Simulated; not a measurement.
**WN2: stress in a strained cell**

Aim: deform WN2 (equal xx and yy strain of -2 %) and compute stress, forces and field gradients with LAPW and PAW.

Computed with an electronic-structure code (DFT LDA, scalar-relativistic, unless a step's input says otherwise).

4 further runs of the same task are left out: 4 that didn't finish. Runs told in other sessions of the task aren't counted.

### 1 The starting structure

The structure is trigonal, space group R-3m (No. 166). Conventional cell: a = 2.890 Å, b = 2.890 Å, c = 16.400 Å, α = 90.00°, β = 90.00°, γ = 120.00°. W (site symmetry -3m) is surrounded by 6 W at 2.89 Å and 8 N at 2.90 to 3.06 Å. N (site symmetry 3m) is surrounded by 3 N at 1.70 Å.

Structure file:

```xyz
3
Lattice="1.4450 0.8343 5.4667 -1.4450 0.8343 5.4667 0.0000 -1.6685 5.4667" Properties=species:S:1:pos:R:3 pbc="T T T"
W     0.0000    0.0000    0.0000
N     0.0000    0.0000    2.9028
N     0.0000    0.0000   13.4972
```

Atoms are numbered in the order of the input: W1, N2, N3.

### 2 The deformed structure

Space group R-3m before, R-3m after.

### 3 Full-potential LAPW

File input.yaml:

```yaml
crystal:
  lattice:
    - [1.416099275, 0.8175852977, 5.46667]
    - [-1.416099275, 0.8175852977, 5.46667]
    - [0.0, -1.6351705952, 5.46667]
  atoms:
    - { symbol: W, position: [0.0, 0.0, 0.0] }
    - { symbol: "N", position: [0.177, 0.177, 0.177] }
    - { symbol: "N", position: [0.823, 0.823, 0.823] }
kpoints:
  mp_grid: { grid: [16, 16, 16] }
  band_path:
    path:
      - [0.0, 0.0, 0.0]
      - [0.5, 0.5, 0.5]
      - [0.8184215642, 0.1815784358, 0.5]
      - [0.5, -0.1815784358, 0.1815784358]
      - [0.5, 0.0, 0.0]
      - [0.0, 0.0, 0.0]
      - [0.3407892179, -0.3407892179, 0.0]
      - [0.6592107821, 0.0, 0.3407892179]
      - [0.5, 0.0, 0.5]
    npoints: 5
scf:
  occupations: { method: fermi_dirac, width: 0.08 }
hamiltonian:
  xc: lda
  pseudopotentials: { kind: all_electron, lapw: { basis_error: 0.0005 } }
output:
  forces: true
  stress: true
  eigenvalues: true
```

On the command line:

```sh
$ dft run input.yaml --threads 1 --pin off --max-ram 4096MiB --backend cpu --events-out ev --progress --plain --runs-dir out
```

The log of the run, cut to the lines that bear on the results:

```text
LAPW: plane waves up to 11.230 Å⁻¹, error target 5.0e-4 eV per atom; small_component_spin mean_spin; N in spheres of 0.835 Å, 7 of its electrons in bands, Dirac shells []; W in spheres of 1.157 Å, 46 of its electrons in bands, Dirac shells []
[...]
Pseudopotentials: kind: all_electron
Pseudopotential: W, LAPW, valence charge 46, Koelling and Harmon's equation, gaussian nucleus
Pseudopotential: N, LAPW, valence charge 7, Koelling and Harmon's equation, gaussian nucleus
Functional definition: SPW92
[...]
Crystal: 3 atoms, lattice volume = 37.975 Å³
Basis set: ecut = 480.4866149240542 eV, 895 PW (Γ), FFT grids on a1−a3, a2−a3, a3, exchange–correlation at level 2
Bands: 36, of which v1, the nominal top of the filled ones, is band 30 counted from 1 (29 counted from 0)
Symmetry: 12 space group operations
Space group: R-3m (ITA 166), of the structure as read, at distance tolerance 3.4e-5 Å
k-points: 417 of 4096
[...]
SCF iter   1: F=—  HF=-441899.910979 eV  |F-HF|=—  |Δ(HF+E_count)|=         —  Δρ=6.12e-2  dr2=1.64e0  ethr=2.72e-3  ⟨swp⟩=2.0  Hψ=94158  notcnv=0
[...]
the basis was enlarged: its passes take 251.2 KiB over the memory plan, 1 of 1 planned eigensolver slots
[...]
SCF iter   7: F=-441899.220187 eV  HF=-441899.220187 eV  |F-HF|=6.68e-8  |Δ(HF+E_count)|=   1.43e-6  Δρ=2.05e-5  dr2=8.61e-8  ethr=6.21e-9  ⟨swp⟩=2.9  Hψ=44151  notcnv=0
[...]
NSCF: frozen V_eff on 41 k-points
SCF converged after 7 iterations
Free energy (F): -441899.220187 eV
[...]
E sigma→0 (E₀):  -441899.195709 eV
Entropy (-TS):   -0.048955 eV (-16.318 meV/atom)
Fermi energy:    15.022886 eV
[...]
--- Forces (eV/Å), atoms counted from 1 ---
  atom   1  W      0.00000000     0.00000000    -0.00000000
  atom   2  N     -0.00000000     0.00000000     0.63776974
  atom   3  N      0.00000000    -0.00000000    -0.63776974
[...]
--- Stress (GPa, compression-positive) ---
      -25.350890       0.000000      -0.000000
        0.000000     -25.350890       0.000000
       -0.000000       0.000000     -18.998761
  P = ⅓ Tr σ = -23.2335 GPa (-232.335 kbar)
--- Band table (eV; the first three rows and the last of 417) ---
[...]
```

Run time: 2.3 min. Hardware: 1 thread of Intel Xeon 6975P-C (Granite Rapids), shared host; peak memory 2.2 GiB.

Result: pressure -23.23 GPa; no gap; largest force 0.638 eV/Å.

### 4 PAW with frozen cores

File input.yaml:

```yaml
crystal:
  lattice:
    - [1.416099275, 0.8175852977, 5.46667]
    - [-1.416099275, 0.8175852977, 5.46667]
    - [0.0, -1.6351705952, 5.46667]
  atoms:
    - { symbol: W, position: [0.0, 0.0, 0.0] }
    - { symbol: "N", position: [0.177, 0.177, 0.177] }
    - { symbol: "N", position: [0.823, 0.823, 0.823] }
kpoints:
  mp_grid: { grid: [16, 16, 16] }
scf:
  occupations: { method: fermi_dirac, width: 0.08 }
hamiltonian:
  xc: lda
  pseudopotentials: { kind: paw }
output:
  forces: true
  stress: true
  eigenvalues: true
  efg: { contact_densities: true }
```

On the command line:

```sh
$ dft run input.yaml --threads 1 --pin off --max-ram 4096MiB --backend cpu --events-out ev --progress --plain --runs-dir out
```

The log of the run, cut to the lines that bear on the results:

```text
[...]
W: output.efg is read without spin–orbit coupling, which moves field gradients at and beside such atoms by some per cent and up to a factor of two; PAW files take it under magnetization.noncollinear and magnetization.spin_orbit
[...]
Pseudopotentials: kind: paw
Pseudopotential: W, paw, valence charge 14, recommended cutoff 420 eV (normal)
Pseudopotential: N, paw, valence charge 5, recommended cutoff 420 eV (normal)
[... 1 set-up line as earlier in the session ...]
[...]
Crystal: 3 atoms, lattice volume = 37.975 Å³
Basis set: ecut = 420 eV, 757 PW (Γ), FFT grids on a1−a3, a2−a3, a3
Bands: 16, of which v1, the nominal top of the filled ones, is band 12 counted from 1 (11 counted from 0)
[... 2 set-up lines as earlier in the session ...]
k-points: 417 of 4096
[...]
--- Stress (GPa, compression-positive) ---
      -25.409260       0.000000      -0.000000
        0.000000     -25.409260       0.000000
       -0.000000       0.000000     -19.031312
  P = ⅓ Tr σ = -23.2833 GPa (-232.833 kbar)
--- PAW observables at the nuclei: V_zz in 10²¹ V/m², potentials from the cell's mean, atoms counted from 1 ---
  atom   1  W  V_zz =   +60.316099   η = 0.0000   by run symmetry: allowed
            electrostatic potential = -14807.230077 V   contact ρ = 8788729.430204 e/Å³
  atom   2  N  V_zz =    -7.779179   η = 0.0000   by run symmetry: allowed
            electrostatic potential = -518.160268 V   contact ρ = 1403.218689 e/Å³
  atom   3  N  V_zz =    -7.779179   η = 0.0000   by run symmetry: allowed
            electrostatic potential = -518.160268 V   contact ρ = 1403.218689 e/Å³
--- Band table (eV; the first three rows and the last of 417) ---
  k-point 0: bands = ["-62.0997", "-26.5814", "-25.6373", "-25.6373", "-8.4847", "3.9019", "5.6782", "6.5645", "6.5645", "8.2634", "10.9197", "11.9385", "11.9385", "14.2928", "14.3687", "14.3687"]
[...]
```

Wall time 7.1 s (1 thread of Intel Xeon 6975P-C (Granite Rapids), shared host); peak memory 0.57 GiB.

Result: pressure -23.28 GPa; no gap; largest force 0.634 eV/Å; Vzz W1 60.3 (η = 0.00), N2 -7.78 (η = 0.00) (10²¹ V/m²).

### 5 Side by side

Stress (GPa, compression positive):

| method | xx | yy | zz | yz | xz | xy |
| --- | --- | --- | --- | --- | --- | --- |
| LAPW | -25.35 | -25.35 | -19.00 | 0.00 | 0.00 | 0.00 |
| PAW | -25.41 | -25.41 | -19.03 | 0.00 | 0.00 | 0.00 |

Forces (eV/Å):

| atom | LAPW x | LAPW y | LAPW z | PAW x | PAW y | PAW z |
| --- | --- | --- | --- | --- | --- | --- |
| W1 | 0.000 | 0.000 | 0.000 | 0.000 | 0.000 | 0.000 |
| N2 | 0.000 | 0.000 | 0.638 | 0.000 | 0.000 | 0.634 |
| N3 | 0.000 | 0.000 | -0.638 | 0.000 | 0.000 | -0.634 |

```
method  pressure (GPa)  largest force (eV/Å)  Vzz W1 (10²¹ V/m²)  Vzz N2 (10²¹ V/m²)  SCF cycles, by the record's count
  LAPW          -23.23                 0.638                   –                   –                                  7
   PAW          -23.28                 0.634               60.32               -7.78                                  6
```

### 6 Results

| quantity | value |
| --- | --- |
| pressure | LAPW -23.23, PAW -23.28 GPa |
| largest shear or deviatoric stress (LAPW) | 4.23 GPa |

The largest part of the stress beyond the pressure is 4.23 GPa in size, in the zz component; the atoms are carried along and not relaxed. No run of the undeformed cell stands beside it, so pressure and stress hold what the given cell had before the change, as far as its symmetry allows. PAW: stress within 0.06 GPa of LAPW, forces within 4 meV/Å. Spin-orbit coupling is left out, though the cell holds W; in elements this heavy it can shift bands and gaps by tenths of an eV.
